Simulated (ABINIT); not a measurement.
# Zn in ABINIT: the effect of target pressure

Zn:

```xyz
1
Lattice="-1.5690 1.5690 1.5690 1.5690 -1.5690 1.5690 1.5690 1.5690 -1.5690" Properties=species:S:1:pos:R:3 pbc="T T T"
Zn    0.0000    0.0000    0.0000
```

This isn't the form of Zn at room conditions, which is hcp.

Alike in all runs:

```yaml
Program: ABINIT 10.8.3 (patched build)
Task: relaxation of cell and atoms
Functional: PBEsol
Potentials_or_basis: JTH PAW PBE v2.0
Cutoff: 599 eV
k_mesh: 12 × 12 × 12
Occupations: fermi-dirac, width 0.05 eV
Spin: no spin polarisation
```

Each run relaxes the cell or the atoms first.

Task: One run gave: relaxed volume 12.16 Å³/atom. Which target pressure did it use?
A. 20 GPa
B. 0 GPa
C. 10 GPa

Result: A.

```tsv
target pressure	relaxed volume (Å³/atom)
0 GPa	14.26
10 GPa	12.99
20 GPa	12.16
```

Caveats: the PAW data sets were made with another functional, which shifts forces and pressure a little; the volume moved by over 15 % (some runs).

Run times: 3 timed runs behind this (PBEsol cell relaxation) took 72 s to 1.8 min of wall time each, on one thread of Intel Xeon 6975P-C (Granite Rapids). Launch command: `abinit run.abi > log 2>&1`. The hosts were shared with other jobs.
